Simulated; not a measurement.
**What DFT gives for Li₂HfF₆**

```
Hf Li F
1.0
     2.52556    4.37440    0.00000
    -2.52556    4.37440    0.00000
     0.00000    0.00000    4.71616
Hf Li F
1 2 6
Direct
  0.00000 0.00000 0.00000
  0.33330 0.33340 0.50000
  0.66670 0.66660 0.50000
  0.00000 0.32780 0.25540
  0.67220 0.00000 0.25540
  0.32780 0.67220 0.25540
  0.67220 0.32780 0.74460
  0.32780 0.00000 0.74460
  0.00000 0.67220 0.74460
```

Single point with r2SCAN, no spin polarisation. Cutoff 500 eV, PAW datasets, 6×6×6 Γ-centred k mesh, methfessel-paxton filling (width 0.0609 eV).

**Contacts.** Hf–F at 2.05 Å: least valence density 0.70 e/Å³ and ELF 0.16 there. Li–F at 2.05 Å: least valence density 0.11 e/Å³ and ELF 0.02 there, a closed-shell (ionic or weak) contact. Both are smooth PAW fields, read partly inside the augmentation spheres.
**Charges.** Bader charges in e: Li +0.93, Hf +2.94, F -0.80. In the mean Hf gives up most and F takes most.
**Formation energy.** -3.70 eV an atom against the elements' usual phases (free molecules for gases, crystals otherwise, with no correction for O₂ or N₂), so it is bound against them; other compounds may still compete. Relaxing would lower it.
**Forces.** The largest is on F4 (and as large on other atoms): 0.56 eV/Å, components (0.23, -0.41, -0.30). It makes 4° with the line to a nearest neighbour, Hf1 at 2.05 Å, pointing towards it.
**Band edges.** Within 0.7 eV of the edges, the states project mainly on F p (99 %) below the gap and on Hf d (82 %) and F p (14 %) above it.
**Stress.** The pressure is -6.4 GPa (compression positive), so with the atoms held at these fractions the cell would first shrink.
**Electronic structure.** The gap is 7.96 eV, indirect (the least direct gap found is 8.05 eV).

Origin: a database entry at a rescaled volume.

Run time: the run behind this (9 atoms in its input) needed 60 s of wall time on one thread (processor not recorded). The program was a development build.
